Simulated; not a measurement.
Si: energy along a strain

Si, P6_3/mmc, a = 2.666 Å, c = 4.506 Å (as given, not relaxed at this level: 0.6 GPa). This isn't the element's structure at ambient conditions. The program: PBEsol, PAW, 420 eV, Γ-centred 21×21×10 mesh on 2 atoms, Gaussian smearing 0.15 eV; no spin polarisation. Cell vectors (Å): 2.666 0.000 0.000; -1.333 2.308 0.000; 0.000 0.000 4.506. The cell is strained by x per cent times the pattern (1 1 0 0 0 0) in the order xx yy zz yz xz xy (engineering shears), with fractional coordinates held. y is the free energy over the start, V0 = 13.864 Å³/atom.

```
x (%) y (meV/atom)
-6.00             ?
-4.50         49.83
-3.00         21.55
-1.50          5.79
 0.00          0.00
 1.50          3.10
 3.00         13.64
 4.50         30.26
 5.25         40.56
 6.00         51.92
```

Problem. Fit y = c1 x + c2 x² + c3 x³ to the other rows, get the stiffness along the pattern, and predict the missing energy.

Solution. Least squares on the rows shown. y = −0.74366 x + 1.9770 x² − 0.069017 x³. The clamped-ion stiffness p·C·p = 2 × 19.77 eV × 160.2 / 13.864 Å³ = 457 GPa (second derivative at the start, which stands under stress). At x = -6.00 the fit asked for gives 90.54 meV/atom. The run gave 91.63 meV/atom, so the fit is 1.09 meV/atom too low, 1.2 % of the span of the series, against an rms of 0.15 meV/atom on the fitted rows. The row lies outside the fitted range. With a term in x⁴ added, a fit to the same known rows predicts 92.01 meV/atom, so most of the miss is curvature that the known rows already hold.

Timing: 10 of the runs behind this (PBEsol single point; inputs of 2 atoms) took 2.5 to 3.2 s of wall time each (median 2.9 s), on one thread (processor not recorded). The program was a development build.
